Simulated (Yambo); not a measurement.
Input of a Yambo 5.3.0 run:

bse2.in

```
optics
bse
bss
rim_cut
em1s
RandQpts= 1000000
RandGvec= 50 RL
Chimod= "HARTREE"
% BndsRnXs
 1 | 33 |
%
NGsBlkXs= 5 Ry
% LongDrXs
 1 | 1 | 1 |
%
BSKmod= "SEX"
BSEmod= "retarded"
BSSmod= "d"
% BSEQptR
 1 | 1 |
%
% BSEBands
 16 | 21 |
%
BSENGexx= 20 Ry
BSENGBlk= 5 Ry
% BEnRange
 0 | 20 | eV
%
% BDmRange
 0.2 | 0.2 | eV
%
BEnSteps= 150
% BLongDir
 1 | 1 | 1 |
%
BSEprop= "abs"
WRbsWF
% KfnQP_E
 1.52 | 1.0 | 1.0 |
%
```

Contents of scf.in:

```
&CONTROL
  calculation = 'scf'
  prefix = 'pwscf'
  outdir = './tmp'
  pseudo_dir = './pseudo'
/
&SYSTEM
  ibrav = 0
  nat = 2
  ntyp = 2
  ecutwfc = 86
  nbnd = 26
  occupations = 'smearing'
  smearing = 'fd'
  degauss = 0.00367493
  force_symmorphic = .true.
/
&ELECTRONS
  conv_thr = 4d-10
  electron_maxstep = 120
  mixing_beta = 0.5
/
ATOMIC_SPECIES
Se    78.9710 Se.upf
Zn    65.3800 Zn.upf
CELL_PARAMETERS angstrom
   0.0000000000    2.8710911185    2.8710911185
   2.8710911185    0.0000000000    2.8710911185
   2.8710911185    2.8710911185    0.0000000000
ATOMIC_POSITIONS angstrom
Se     4.3066366777    4.3066366777    4.3066366777
Zn     0.0000000000    0.0000000000    0.0000000000
K_POINTS automatic
8 8 8 0 0 0
```

nscf.in

```
&CONTROL
  calculation = 'nscf'
  prefix = 'pwscf'
  outdir = './tmp'
  pseudo_dir = './pseudo'
/
&SYSTEM
  ibrav = 0
  nat = 2
  ntyp = 2
  ecutwfc = 86
  nbnd = 48
  occupations = 'fixed'
  force_symmorphic = .true.
/
&ELECTRONS
  conv_thr = 1d-08
  diago_full_acc = .true.
  diago_thr_init = 1d-06
/
ATOMIC_SPECIES
Se    78.9710 Se.upf
Zn    65.3800 Zn.upf
CELL_PARAMETERS angstrom
   0.0000000000    2.8710911185    2.8710911185
   2.8710911185    0.0000000000    2.8710911185
   2.8710911185    2.8710911185    0.0000000000
ATOMIC_POSITIONS angstrom
Se     4.3066366777    4.3066366777    4.3066366777
Zn     0.0000000000    0.0000000000    0.0000000000
K_POINTS automatic
4 4 4 0 0 0
```

Potentials or basis: PseudoDojo 0.4.1 SR LDA standard.

Run with:

```sh
$ OMP_NUM_THREADS=1 pw.x -in scf.in > scf.out
$ OMP_NUM_THREADS=1 pw.x -in nscf.in > nscf.out
$ cd tmp/pwscf.save; p2y; mv SAVE ../..; cd ../..
$ OMP_NUM_THREADS=1 yambo
$ mkdir -p bse2; ln -s $PWD/bse1/ndb.em1s* bse2/
$ mkdir -p bse2; ln -s $PWD/g0w00/ndb.RIM bse2/
$ OMP_NUM_THREADS=1 yambo -F bse2.in -J bse2 -C bse2_out
$ OMP_NUM_THREADS=1 ypp -J bse2 -C bse2_out -e s -b 1
```

(1) Predict the exciton binding energy.

(2) Estimate the lowest exciton energy.

(3) Predict the lowest bright exciton energy.

Answers

(1) 0.10 eV.

(2) 2.30 eV.

(3) 2.30 eV.

Caveat: the k mesh is coarse (spacing up to 0.47 Å⁻¹), so the values aren't converged; exciton energies and binding change strongly with the k mesh and aren't converged on this one; spectra need much finer meshes, so this one isn't converged.

Cost: the Yambo run behind this (2 atoms in its input) took 5.6 s (wall time) on one thread of Arm Neoverse V1. The host was shared, so the time is rough. The ground-state run before it isn't counted.
